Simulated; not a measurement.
Wires are cut from relaxed bulk InAs (P6_3mc, not its usual structure, 29.59 Å³/atom, gap on the mesh 0.00 eV); atoms and period are relaxed, and energies count from that bulk. Caps count from half an H2 molecule.

These are results of DFT PBE, scalar-relativistic, plane waves, PAW, not measurements.

Plane waves to 420 eV, a k mesh through Γ of 1×1×8 on the computed 28-atom cell and Gaussian smearing (0.05 eV); no spin polarisation.

Start ([001] wire, 12 host atoms a period with H caps):

```
CELL_PARAMETERS angstrom
18.40000 0.00000 0.00000
0.00000 17.20000 0.00000
0.00000 0.00000 7.17290
ATOMIC_POSITIONS crystal
In 0.32207 0.46337 0.50049
In 0.55931 0.46337 0.50049
In 0.44069 0.68316 0.50049
In 0.55931 0.31684 0.00049
In 0.44069 0.53663 0.00049
In 0.67793 0.53663 0.00049
As 0.32207 0.46337 0.87501
As 0.55931 0.46337 0.87501
As 0.44069 0.68316 0.87501
As 0.55931 0.31684 0.37501
As 0.44069 0.53663 0.37501
As 0.67793 0.53663 0.37501
H 0.32207 0.36810 0.41890
H 0.24495 0.51100 0.41890
H 0.36357 0.73079 0.41890
H 0.51782 0.73079 0.41890
H 0.48218 0.26921 0.91890
H 0.63643 0.26921 0.91890
H 0.75505 0.48900 0.91890
H 0.67793 0.63190 0.91890
H 0.32207 0.38015 0.94628
H 0.25470 0.50498 0.94628
H 0.37332 0.72477 0.94628
H 0.50806 0.72477 0.94628
H 0.49194 0.27523 0.44628
H 0.62668 0.27523 0.44628
H 0.74530 0.49502 0.44628
H 0.67793 0.61985 0.44628
```

Problem. Relax it.

Solution. The free energy falls by 43 meV/atom.

| Property | Result |
| --- | --- |
| excess energy (eV per host atom) | 0.524 |
| line energy (eV/Å) | 0.872 |
| period (Å) | 7.210 |
| gap on the mesh (eV) | 2.76 |
| highest filled level or Fermi level under vacuum (eV) | 5.77 |

Relaxed structure:
```xyz
28
Lattice="18.4000 0.0000 0.0000 0.0000 17.2000 0.0000 0.0000 0.0000 7.2101" Properties=species:S:1:pos:R:3 pbc="T T T"
In    5.7591    7.8808    3.4331
In   10.0945    8.0837    3.8037
In    8.1022   11.9393    3.4331
In   10.2978    5.2607   -0.1720
In    8.3055    9.1163    0.1987
In   12.6409    9.3192   -0.1719
As    6.1588    8.0075    6.1745
As   10.4265    7.8919    6.4191
As    8.1925   11.5298    6.1745
As   10.2075    5.6702    2.5695
As    7.9735    9.3081    2.8141
As   12.2412    9.1925    2.5695
H     6.0500    6.2135    3.0548
H     4.3542    8.8441    3.1266
H     6.5655   12.6746    3.1267
H     9.6913   12.5219    3.0548
H     8.7087    4.6781    6.6598
H    11.8345    4.5254    6.7317
H    14.0458    8.3559    6.7317
H    12.3500   10.9865    6.6599
H     6.0258    6.6249    6.7925
H     4.9414    8.6000    6.8694
H     7.0707   12.2880    6.8694
H     9.3235   12.3362    6.7923
H     9.0765    4.8638    3.1873
H    11.3293    4.9120    3.2644
H    13.4586    8.6000    3.2644
H    12.3742   10.5751    3.1874
```

Each run keeps its start's symmetry and one magnetic start, so lower states can exist.

Time: 8.5 min on 4 threads of Arm Neoverse V1, with other jobs on the host, peak memory 4.9 GiB.